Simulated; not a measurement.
119Sn Mössbauer parameters in SnCl₂

Cell: a Materials Project structure (computed, not necessarily an observed phase), taken as it stands.

```cif
data_structure
_symmetry_space_group_name_H-M 'P 1'
_symmetry_Int_Tables_number 1
_cell_length_a 8.0636
_cell_length_b 4.2895
_cell_length_c 9.6226
_cell_angle_alpha 90.000
_cell_angle_beta 90.000
_cell_angle_gamma 90.000
_cell_volume 332.84
loop_
_atom_site_label
_atom_site_type_symbol
_atom_site_fract_x
_atom_site_fract_y
_atom_site_fract_z
_atom_site_occupancy
Sn1 Sn 0.77339 0.75000 0.56260 1
Sn2 Sn 0.22661 0.25000 0.43740 1
Sn3 Sn 0.72661 0.25000 0.06260 1
Sn4 Sn 0.27339 0.75000 0.93740 1
Cl5 Cl 0.52205 0.25000 0.85271 1
Cl6 Cl 0.14445 0.25000 0.07851 1
Cl7 Cl 0.02205 0.25000 0.64729 1
Cl8 Cl 0.47795 0.75000 0.14729 1
Cl9 Cl 0.85555 0.75000 0.92149 1
Cl10 Cl 0.35555 0.75000 0.57851 1
Cl11 Cl 0.64445 0.25000 0.42149 1
Cl12 Cl 0.97795 0.75000 0.35271 1
```

Atoms are numbered from 1 in the order listed; like atoms form one site, named after its first atom.

The numbers come from a DFT calculation (r2SCAN, plane waves and PAW, scalar-relativistic, 500 eV cutoff, Γ-centred 4×7×3 k-points, Fermi–Dirac smearing 0.02 eV).

Isomer shifts (against SnO₂) follow from the electron density at the nucleus, δ = α(ρ − ρ₀), with α = 0.093 mm s⁻¹ a₀³ and ρ₀ = 183072.84 a₀⁻³ from a line fitted to 8 measured compounds at this level of theory (rms miss 0.14 mm/s). ΔE_Q = ½eQV_zz(1 + η²/3)^½ with Q = -0.132 b for the 23.9 keV state.

(1) What would the 119Sn spectrum's parameters be?

## Answers

(1) 

```tsv
site	atoms	first shell	ρ − ρ₀ (a₀⁻³)	δ (mm/s)	ΔE_Q (mm/s)	η
Sn	1, 2, 3, 4	3 Cl at 2.61–2.74 Å; also 2 Cl at 3.05 Å	43.8	4.07	0.86	0.58
```



Without spin–orbit coupling (the program notes it for Sn) the gradients can shift by some per cent, and by up to a factor of two, as the program warns. With these PAW files V_zz is typically within 2 to 3 % of all-electron values, but misses above 10 % occur on Sn. Shifts outside the range of the fitted compounds (-0.5 to 3.2 mm/s for Sn) are extrapolations.

The run behind this (12 atoms in its input) needed 77 s on one thread of Arm Neoverse V2. The command was `dft run input.yaml --threads 1 --pin off --max-ram 2560MiB --backend cpu --events-out ev --progress --plain --runs-dir out`. The host was shared, so the time is rough. The program was a development build.
